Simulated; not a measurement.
AlGaAs$_{2}$: the gap under pressure

AlGaAs$_{2}$, R3m, a = 4.009 Å, c = 19.633 Å. The structure is a Materials Project entry; whether it is the stable form wasn't checked. The program: PBEsol, PAW, 420 eV, Γ-centred 12×12×12 mesh on 4 atoms, Gaussian smearing 0.02 eV; no spin polarisation. Cell and atoms are relaxed at each pressure, and no other structure is tried, so the rows at high pressure may lie past a change of phase. The gap is sought over the whole zone. The pressures are the targets, met within 0.06 GPa.

```
P (GPa) gap y (eV)
   -3.0       0.541
    0.0       0.817
    3.0       1.040
    8.0       1.148
   15.0           ?
   30.0       0.801
   60.0       0.430
```

Fit y = E0 + αP + βP² to the other rows and predict the missing gap.

Least squares on the rows shown. y = 0.8263 + 0.01735 P − 0.0004105 P². So α = 17.4 meV/GPa, but the rows at 0 and 3 GPa alone give 74 meV/GPa, so the parabola doesn't give the slope at zero pressure. With a term in P³ added, the coefficient of P becomes 0.07254, 318 % more, which shows how far this figure hangs on the form. At P = 15.0 the fit asked for gives 0.994 eV. The run gave 1.028 eV, so the fit is 0.034 eV too low, within the rms miss on the fitted rows (0.162 eV): the form describes this series only roughly. Note that among the fitted rows a band edge sits at another point of the zone at 8, 30, 60 GPa than at zero pressure, so one curve spans more than one gap.

Spin-orbit coupling is left out; it would lift a valence top of As p states by 0.1 to 0.15 eV. Semilocal functionals give gaps under the measured ones; changes of the gap mostly carry over better.

Time and hardware: 13 of the runs behind this (inputs of 4 atoms) took 78 s to 7.1 min of wall time each (median 1.8 min), on 1 to 2 threads of Intel Xeon at 2.5 GHz (Skylake/Cascade Lake) or Intel Xeon at 2.7 GHz. Among them: PBEsol cell relaxation, 93 s on 2 threads. Launch command of the longest: `dft run input.yaml --threads 1 --pin off --max-ram 2560MiB --backend cpu --events-out ev --progress --plain --runs-dir out`. The hosts were shared, so the times are rough. The program was a development build.
